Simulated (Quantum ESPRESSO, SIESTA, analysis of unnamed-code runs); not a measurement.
# AlN (P6_3mc):Ga_Al, a ladder of methods on one cell (SIESTA and Quantum ESPRESSO), part 2 of 4

We place the charge-transition levels of Ga_Al in AlN (P6_3mc) with atom-centred orbitals, then repeat the energies at other levels of method to see what holds. Model: a cell of 72 host atoms with 1 Al taken out and 1 Ga put in.

SIESTA and Quantum ESPRESSO ; SIESTA numerical-orbital DFT, PBEsol, DZP basis, PseudoDojo 0.4.1 potentials converted to PSML; charged supercells in a uniform background, point-charge correction with alignment at far sites.

So far. Step 2 (Band edges): The gap at this level is 4.15 eV.

**3. Relaxing each charge state**

Level of this step: SIESTA numerical-orbital DFT, PBEsol, DZP basis, PseudoDojo 0.4.1 potentials converted to PSML; relaxation of all atoms of a defect supercell at fixed charge in a uniform background (SIESTA).

Each state starts from the atoms near the defect displaced at random, so that no symmetry of the ideal site is imposed. An odd electron count needs spin polarisation, and the total moment is held fixed to keep the state apart from its neighbours in spin. Charge +1 is shown in full.

Contents of defect.fdf:

```
SystemName                      Al35GaN36
SystemLabel                     defect
NumberOfSpecies                 3
NumberOfAtoms                   72
%block ChemicalSpeciesLabel
  1   13 Al
  2    7 N
  3   31 Ga
%endblock ChemicalSpeciesLabel
LatticeConstant                 1.0 Ang
%block LatticeVectors
     9.367059000    -0.000018000     0.000000000
    -4.683543000     8.112102000     0.000000000
     0.000000000     0.000000000    10.010830000
%endblock LatticeVectors
AtomicCoordinatesFormat         Fractional
%block AtomicCoordinatesAndAtomicSpecies
     0.224694901     0.112659666     0.245065309  1
     0.115777862     0.221070058     0.499512316  1
     0.217045541     0.108729626     0.437653440  2
     0.105540234     0.221710157     0.190570047  2
     0.216611007     0.109335133     0.747801614  1
     0.111111439     0.222221811     0.999630900  1
     0.222222440     0.111110906     0.940357193  2
     0.107819974     0.218156504     0.686792817  2
     0.227414233     0.447485216     0.252289898  1
     0.106322981     0.552387680     0.496570470  1
     0.223394963     0.450168742     0.439393790  2
     0.115097621     0.561447595     0.191454151  2
     0.227973771     0.445491761     0.750171959  1
     0.111111439     0.555555145     0.999630900  1
     0.222222440     0.444444239     0.940357193  2
     0.113621691     0.552828497     0.687726803  2
     0.220119291     0.780212746     0.253007976  1
     0.111111439     0.888888478     0.499630900  1
     0.221424982     0.781578375     0.437342628  2
     0.111110894     0.888889094     0.190357243  2
     0.218933941     0.777437626     0.745586220  1
     0.111111439     0.888888478     0.999630900  1
     0.222222440     0.777777572     0.940357193  2
     0.111110894     0.888889094     0.690357243  2
     0.555555227     0.111111522     0.249630950  1
     0.449822816     0.223290710     0.501542878  1
     0.555555773     0.111110906     0.440357193  2
     0.440906219     0.222732728     0.186867557  2
     0.555555227     0.111111522     0.749630950  1
     0.444444773     0.222221811     0.999630900  1
     0.555555773     0.111110906     0.940357193  2
     0.439099064     0.219524066     0.687870334  2
     0.550164743     0.443418324     0.247779521  1
     0.445836375     0.558030530     0.495059069  3
     0.561492675     0.448774603     0.439935670  2
     0.446567675     0.555892419     0.194996731  2
     0.551720682     0.438720450     0.748018197  1
     0.444444773     0.555555145     0.999630900  1
     0.555555773     0.444444239     0.940357193  2
     0.442596883     0.558072135     0.693870670  2
     0.550834635     0.772499007     0.247941521  1
     0.449353763     0.891968580     0.496667875  1
     0.550670799     0.776799622     0.437637139  2
     0.445907464     0.885773549     0.187104288  2
     0.557207503     0.774499782     0.746732135  1
     0.444444773     0.888888478     0.999630900  1
     0.555555773     0.777777572     0.940357193  2
     0.444443253     0.891268795     0.694827798  2
     0.888888561     0.111111522     0.249630950  1
     0.777778106     0.222221811     0.499630900  1
     0.888889106     0.111110906     0.440357193  2
     0.777777560     0.222222428     0.190357243  2
     0.888888561     0.111111522     0.749630950  1
     0.777778106     0.222221811     0.999630900  1
     0.888889106     0.111110906     0.940357193  2
     0.777777560     0.222222428     0.690357243  2
     0.888888561     0.444444855     0.249630950  1
     0.779847457     0.555356145     0.495070027  1
     0.888889106     0.444444239     0.440357193  2
     0.774106516     0.554217181     0.186372209  2
     0.888888561     0.444444855     0.749630950  1
     0.777778106     0.555555145     0.999630900  1
     0.888889106     0.444444239     0.940357193  2
     0.775854860     0.559387922     0.688807741  2
     0.888219314     0.779478974     0.245045686  1
     0.780834940     0.887318093     0.502856246  1
     0.890142188     0.778366229     0.435467038  2
     0.772404730     0.887924958     0.188515091  2
     0.894113563     0.777571642     0.749878797  1
     0.777778106     0.888888478     0.999630900  1
     0.888889106     0.777777572     0.940357193  2
     0.779843434     0.889358541     0.685681186  2
%endblock AtomicCoordinatesAndAtomicSpecies
%block kgrid.MonkhorstPack
    1   0   0  0.25
    0   1   0  0.25
    0   0   1  0.25
%endblock kgrid.MonkhorstPack
XC.Functional                   GGA
XC.Authors                      PBEsol
PAO.BasisSize                   DZP
PAO.EnergyShift                 0.005 Ry
Mesh.Cutoff                     300 Ry
NetCharge                       1.0
Spin                            polarized
%block DM.InitSpin
    11   0.200
    34   0.200
    35   0.200
    40   0.200
    43   0.200
%endblock DM.InitSpin
Spin.Fix                        true
Spin.Total                      1.0
OccupationFunction              FD
ElectronicTemperature           0.01 eV
MaxSCFIterations                150
SCF.MustConverge                true
SCF.Mixer.Method                Pulay
SCF.Mixer.Weight                0.1
SCF.Mixer.History               10
SCF.DM.Tolerance                3.0e-4
SCF.H.Tolerance                 3.0e-3 eV
WriteForces                     true
Charge.Mulliken                 end
SaveRho                         true
SaveElectrostaticPotential      true
Charge.Hirshfeld                end
Charge.Voronoi                  end
MD.TypeOfRun                    Broyden
MD.Steps                        90
MD.MaxForceTol                  0.04 eV/Ang
MD.MaxDispl                     0.15 Ang
WriteCoorStep                   true
AtomCoorFormatOut               Fractional
```

Command:

```sh
$ OMP_NUM_THREADS=1 siesta defect.fdf > defect.out
```

What it wrote:

```text
Version         : 5.4.2

                           ***********************
                           *  WELCOME TO SIESTA  *
                           ***********************

[...]
reinit: Reading from file defect.fdf

reinit: -----------------------------------------------------------------------
reinit: System Name: Al35GaN36
reinit: -----------------------------------------------------------------------
reinit: System Label: defect
reinit: -----------------------------------------------------------------------

[...]
initatom: Reading input for the pseudopotentials and atomic orbitals ----------
Species number:   1 Atomic number:   13 Label: Al
Species number:   2 Atomic number:    7 Label: N
Species number:   3 Atomic number:   31 Label: Ga

[... pseudopotential checks and orbital generation ...]

prinput: Basis input

PAO.BasisType split

%block ChemicalSpeciesLabel
    1   13 Al                      # Species index, atomic number, species label
    2    7 N                       # Species index, atomic number, species label
    3   31 Ga                      # Species index, atomic number, species label
%endblock ChemicalSpeciesLabel

%block PAO.Basis                 # Define Basis set
# WARNING: This information might be incomplete!
Al                    2                    # Species label, number of l-shells
 n=3   0   2                         # n, l, Nzeta
   6.641      4.635
   1.000      1.000
 n=3   1   2 P   1                   # n, l, Nzeta, Polarization, NzetaPol
   8.738      6.223
   1.000      1.000
N                     2                    # Species label, number of l-shells
 n=2   0   2                         # n, l, Nzeta
   4.265      2.697
   1.000      1.000
 n=2   1   2 P   1                   # n, l, Nzeta, Polarization, NzetaPol
   5.254      3.313
   1.000      1.000
Ga                    4                    # Species label, number of l-shells
 n=4   0   2                         # n, l, Nzeta
   6.217      4.287
   1.000      1.000
 n=4   1   2                         # n, l, Nzeta
[...]
n=3   2   1                         # n, l, Nzeta
   3.373
   1.000
 n=4   2   1                         # n, l, Nzeta
   8.738
   1.000
%endblock PAO.Basis

prinput: ----------------------------------------------------------------------

coor:   Atomic-coordinates input format  =     Fractional

[...]
siesta: System type = bulk

initatomlists: Number of atoms, orbitals, and projectors:     72   941   936

[... echo of the settings ...]

siesta: k-grid: Number of k-points = 1
siesta: k-points from Monkhorst-Pack grid
siesta: k-cutoff (effective) =     4.684 Ang
siesta: k-point supercell and displacements
siesta: k-grid:     1     0     0      0.250
siesta: k-grid:     0     1     0      0.250
siesta: k-grid:     0     0     1      0.250

diag: Algorithm                                     = D&C
diag: Absolute tolerance                            =  0.100E-15
diag: Orthogonalization factor                      =  0.100E-05

superc: Internal auxiliary supercell:     5 x     5 x     3  =      75
superc: Number of atoms, orbitals, and projectors:   5400  70575  70200

                     ====================================
                        Begin Broyden opt. move =      0
                     ====================================

[...]
superc: Internal auxiliary supercell:     5 x     5 x     3  =      75
superc: Number of atoms, orbitals, and projectors:   5400  70575  70200

outcell: Unit cell vectors (Ang):
        9.367059   -0.000018    0.000000
       -4.683543    8.112102    0.000000
        0.000000    0.000000   10.010830

outcell: Cell vector modules (Ang)   :    9.367059    9.367058   10.010830
outcell: Cell angles (23,13,12) (deg):     90.0000     90.0000    120.0002
outcell: Cell volume (Ang**3)        :    760.6875
[...]
Initializing Density Matrix...

[...]
DM filled with atomic data (user-defined):
Note: For starting DM, Qtot, Tr[D*S] =        297.00000000        298.00000000

InitMesh: MESH = 90 x 90 x 108 = 874800
InitMesh: Mesh cutoff (required, used) =   300.000   321.669 Ry

[...]
iscf     Eharris(eV)        E_KS(eV)     FreeEng(eV)     dDmax     Ef_up Ef_dn(eV) dHmax(eV)
   scf:    1   -14061.344168   -14401.577475   -14401.577518  0.748038 -4.388010-10.689375  9.488105
[...]
scf:    2   -13613.567692   -14222.727561   -14222.727652  0.343882 -2.939354 -4.885466 19.164319
[...]
scf:    3   -14582.945591   -14493.884041   -14493.884466  0.239002 -3.408697 -8.587470  4.274937
[...]
scf:    4   -14494.888727   -14494.556260   -14494.556603  0.053608 -3.395163 -8.504356  0.998114
[...]
scf:    5   -14494.621633   -14494.614631   -14494.614980  0.008778 -3.385792 -8.435068  0.281797
[...]
scf:    6   -14494.631433   -14494.624507   -14494.624893  0.005071 -3.390668 -8.427544  0.222329
[...]
scf:    7   -14494.633833   -14494.630802   -14494.631189  0.006511 -3.393486 -8.417613  0.272848
[...]
scf:    8   -14494.630559   -14494.634271   -14494.634665  0.014274 -3.394431 -8.413212  0.307723
[...]
scf:    9   -14494.640861   -14494.638246   -14494.638637  0.003720 -3.399624 -8.408092  0.109194
[...]
iscf     Eharris(eV)        E_KS(eV)     FreeEng(eV)     dDmax     Ef_up Ef_dn(eV) dHmax(eV)
   scf:    1   -14495.691377   -14495.694636   -14495.694797  0.002789 -3.375933 -8.426078  0.032259
[...]
scf:    2   -14495.688020   -14495.692702   -14495.692871  0.001910 -3.378275 -8.424995  0.125190
[...]
scf:    3   -14495.695286   -14495.694833   -14495.694996  0.001524 -3.375471 -8.425876  0.003480
[...]
scf:    4   -14495.694846   -14495.694840   -14495.695003  0.000059 -3.375557 -8.425890  0.001892
     spin moment: {S} , |S| = {        0.0        0.0    1.00000 }     1.00000

SCF Convergence by DM+H criterion
[...]
SCF cycle converged after 4 iterations

[...]
siesta: E_KS(eV) =           -14495.6948

siesta: Atomic forces (eV/Ang):
     1    0.009798   -0.008329    0.012423
     2   -0.003031   -0.005378   -0.008395
     3   -0.004894   -0.009370    0.012993
     4    0.022547   -0.002097   -0.009443
     5    0.006180    0.018487   -0.004106
     6    0.006585   -0.008309   -0.017913
     7    0.007489   -0.005334   -0.007303
     8    0.001940    0.001806    0.000054
     9    0.014852   -0.006633   -0.008398
    10   -0.004571   -0.006652   -0.003705
[...]
68    0.021691   -0.003397    0.005435
    69    0.003615    0.009797   -0.008289
    70    0.004511   -0.001267    0.003905
    71    0.003761    0.008680   -0.007287
    72   -0.006389   -0.000664   -0.001762
   Tot    0.004358    0.001803    0.034011
   Max    0.029927
   Res    0.009193    sqrt( Sum f_i^2 / 3N )
   Max    0.029927    constrained

Stress tensor Voigt[x,y,z,yz,xz,xy] (kbar):      -21.55      -11.10      -10.27       -5.53       -3.46        9.16
[...]
outcoor: Relaxed atomic coordinates (fractional):
    0.22162465    0.11126491    0.24848446   1       1  Al
    0.11024363    0.22130322    0.49902599   1       2  Al
    0.22224857    0.11181630    0.43952721   2       3  N
    0.11051856    0.22195238    0.18951897   2       4  N
    0.22158557    0.11052076    0.74888063   1       5  Al
    0.11020399    0.22160161    0.99897990   1       6  Al
    0.22155076    0.11125082    0.93963532   2       7  N
    0.11118359    0.22195806    0.68978474   2       8  N
    0.22120179    0.44423842    0.24760257   1       9  Al
    0.11039748    0.55613789    0.49891515   1      10  Al
    0.21676883    0.44213004    0.43837286   2      11  N
    0.11113998    0.55632041    0.18974238   2      12  N
    0.22046204    0.44334315    0.74977293   1      13  Al
    0.11080322    0.55599762    0.99892310   1      14  Al
    0.22145678    0.44448971    0.94068246   2      15  N
    0.11134343    0.55529327    0.68977268   2      16  N
    0.22190133    0.77839526    0.24897204   1      17  Al
    0.11101138    0.88924121    0.49845109   1      18  Al
    0.22252658    0.77862152    0.44006198   2      19  N
    0.11104600    0.88906970    0.18946338   2      20  N
[...]
0.44453363    0.55598142    0.49911052   3      34  Ga
[...]
0.77781408    0.55539509    0.99849808   1      62  Al
[...]
0.77807988    0.55519295    0.68962669   2      64  N
    0.88837633    0.77785642    0.24817835   1      65  Al
    0.77939426    0.89003069    0.49896671   1      66  Al
    0.88892382    0.77815305    0.43913679   2      67  N
    0.77789168    0.88914554    0.18933696   2      68  N
    0.88867845    0.77736455    0.74888531   1      69  Al
    0.77791299    0.88929200    0.99869667   1      70  Al
    0.88845450    0.77787445    0.93975749   2      71  N
    0.77819851    0.88856745    0.68974493   2      72  N

[...]
siesta: Final energy (eV):
siesta:  Band Struct. =   -4081.566543
siesta:       Kinetic =    9581.465166
siesta:       Hartree =    3671.674658
[...]
siesta:         Exch. =   -4206.322532
siesta:         Corr. =    -424.627455
[...]
siesta:   Exch.-corr. =   -4630.949987
siesta:  Ion-electron =  -16198.777959
siesta:       Ion-ion =   -6919.106719
[...]
siesta:         Total =  -14495.694840
siesta:      Fermi_up =      -3.375557
siesta:      Fermi_dn =      -8.425890

siesta: Stress tensor (static) (eV/Ang**3):
siesta:    -0.013452    0.005715   -0.002162
siesta:     0.005715   -0.006931   -0.003454
siesta:    -0.002162   -0.003454   -0.006410

siesta: Cell volume =        760.687471 Ang**3

siesta: Pressure (static):
siesta:                Solid            Molecule  Units
siesta:           0.00009727          0.00009772  Ry/Bohr**3
siesta:           0.00893109          0.00897258  eV/Ang**3
siesta:          14.30917981         14.37566218  kBar

[...]
mulliken: Qtot =      149.000

[...]
mulliken: Qtot =      148.000

Mulliken Atomic Populations:
Atom #   charge [q] valence [e]      Sz [e]  Species
     1     0.208036    2.791964   -0.000358  Al
     2     0.206278    2.793722   -0.000633  Al
     3    -0.199652    5.199652    0.024462  N
     4    -0.195261    5.195261    0.025202  N
     5     0.205917    2.794083   -0.000394  Al
     6     0.220973    2.779027   -0.000107  Al
     7    -0.199715    5.199715    0.022968  N
     8    -0.198543    5.198543    0.023875  N
     9     0.215978    2.784022    0.000572  Al
    10     0.201340    2.798660   -0.000513  Al
    11    -0.384624    5.384624    0.035231  N
    12    -0.196310    5.196310    0.032120  N
    13     0.197264    2.802736   -0.000667  Al
    14     0.218797    2.781203   -0.000142  Al
    15    -0.200601    5.200601    0.037442  N
    16    -0.196163    5.196163    0.027520  N
    17     0.203081    2.796919   -0.000535  Al
    18     0.244532    2.755468   -0.000473  Al
    19    -0.200049    5.200049    0.026794  N
    20    -0.194768    5.194768    0.023947  N
[...]
34     1.332729   11.667271   -0.003057  Ga
[...]
62     0.217567    2.782433   -0.000108  Al
[...]
64    -0.198138    5.198138    0.025712  N
    65     0.206325    2.793675   -0.000958  Al
    66     0.205917    2.794083   -0.000647  Al
    67    -0.199048    5.199048    0.021836  N
    68    -0.195657    5.195657    0.028224  N
    69     0.206775    2.793225    0.000056  Al
    70     0.218123    2.781877   -0.000224  Al
    71    -0.202001    5.202001    0.026290  N
    72    -0.198377    5.198377    0.022106  N
 Total     1.000000                1.000000

[...]
Job completed
```

The steps and moves of this run count from the displaced start.

The steps of the relaxation:

```tsv
step	energy less that of the first step (eV)	largest force (eV/Å)
0	0.0000	1.7957
1	-0.7918	0.8888
2	-0.9967	0.2291
3	-1.0269	0.1483
4	-1.0443	0.0949
5	-1.0518	0.0607
6	-1.0558	0.0327
```

The atoms that moved most (Å):

```tsv
atom	dx	dy	dz	length
N43	0.041	0.061	0.007	0.073
N11	-0.024	-0.065	-0.010	0.070
Al9	-0.043	-0.026	-0.047	0.069
Al13	-0.060	-0.017	-0.004	0.063
Al45	-0.028	0.037	0.032	0.056
N35	0.002	-0.053	-0.017	0.056
N48	0.017	-0.021	-0.048	0.055
N36	-0.019	-0.004	-0.052	0.055
```

Neighbours of Ga34 at the end:

```tsv
atom	distance (Å)
N35	1.944
N11	1.945
N43	1.949
N40	1.974
Al45	3.095
N36	3.096
Al37	3.097
Al41	3.098
Al13	3.099
Al33	3.101
Al9	3.102
Al10	3.131
Al42	3.132
Al66	3.133
Al2	3.133
Al58	3.134
```

Energies on the run's own zero. States near gap, by row:

```tsv
spin	k	band	energy (eV)	filled by count
up	0	145	-8.768	1
up	0	146	-8.579	1
up	0	147	-8.569	1
up	0	148	-8.552	1
up	0	149	-8.431	1
up	0	150	-3.071	0
up	0	151	-3.018	0
up	0	152	-2.841	0
up	0	153	-2.741	0
down	0	144	-8.757	1
down	0	145	-8.746	1
down	0	146	-8.555	1
down	0	147	-8.518	1
down	0	148	-8.496	1
down	0	149	-8.357	0
down	0	150	-3.066	0
down	0	151	-3.014	0
down	0	152	-2.826	0
```

Spin density in the ac plane at fractional y = 0.556, through the centre, with atoms of Al and N and Ga within 0.45 Å of it.

Values in units of 1e-2 e/Å³, 13 rows by 16 columns, each cell a mean:
```
0.0 0.0 0.0 0.0 0.0 0.0 0.0 0.0 0.0 0.0 0.0 0.0 0.0 0.0 0.0 0.0
0.0 0.0 0.0 0.0 0.2 0.1 0.0 0.0 0.0 0.1 0.1 0.0 0.0 0.0 0.0 0.1
0.0 0.3 0.2 0.0 0.0 0.0 0.5 0.8 0.1 0.0 0.0 0.1 0.3 0.1 0.0 0.0
0.2 2.0 1.1 0.0 0.0 0.1 2.2 4.2 0.4 0.0 0.0 0.5 2.2 0.4 0.0 0.0
0.1 1.4 1.8 0.2 0.0 0.0 1.4 4.4 0.8 0.0 0.0 0.2 2.0 1.0 0.0 0.0
0.0 0.2 0.2 0.0 0.0 0.0 0.1 0.3 0.0 0.0 0.0 0.1 0.3 0.1 0.0 0.0
0.0 0.0 0.0 0.0 0.0 0.0 0.1 0.4 0.0 0.0 0.0 0.0 0.0 0.0 0.0 0.0
0.0 0.0 0.0 0.0 0.1 0.0 0.1 0.2 0.0 0.1 0.1 0.0 0.0 0.0 0.0 0.1
0.0 0.0 0.0 0.0 0.1 0.0 0.0 0.0 0.0 0.0 0.0 0.0 0.0 0.0 0.0 0.0
0.2 1.5 0.9 0.0 0.0 0.1 0.8 1.3 0.1 0.0 0.0 0.5 1.8 0.4 0.0 0.0
0.1 2.1 1.9 0.1 0.0 0.0 0.9 2.4 0.3 0.0 0.0 0.4 2.9 1.0 0.0 0.0
0.1 0.9 0.9 0.1 0.0 0.0 0.4 1.0 0.3 0.0 0.0 0.2 1.2 0.7 0.0 0.0
0.0 0.1 0.0 0.0 0.0 0.0 0.0 0.0 0.0 0.0 0.0 0.0 0.1 0.0 0.0 0.0
```
Columns run along a (9.4 Å), rows up along c (10.0 Å). Atoms in or near the plane, at fractional coordinates: Al at (0.11, 0.50), N at (0.11, 0.19), Al at (0.11, 0.00), N at (0.11, 0.69), Ga at (0.44, 0.50), N at (0.44, 0.19), Al at (0.44, 0.00), N at (0.44, 0.70), Al at (0.78, 0.50), N at (0.78, 0.19), Al at (0.78, 0.00), N at (0.78, 0.69).

[end of part 2 of 4]

[Logs are printed without paths, hosts, clocks, repeated set-up lines and the standing remarks that a program may print on its own settings, such as how far it seeks lower states.]

[Hosts, paths, dates, database ids (printed as entryN), source tags and the programs' standing remarks are cut or masked in the printed files.]

[For some hosts the program warned that the k-mesh of the response run may be too coarse for force constants and the static dielectric constant; such warnings are not shown here.]

[Charge tables in the logs are Mulliken or Hirshfeld populations, whose sizes and signs can differ; where basis functions stand at a vacancy, SIESTA counts their charge against the missing atom's valence.]

[In relaxation paths of CP2K, step 0 can be the structure after the first move, since the trajectory file begins there, and the last row can be the final structure solved once more.]

[This study's Quantum ESPRESSO runs used version 7.5.]
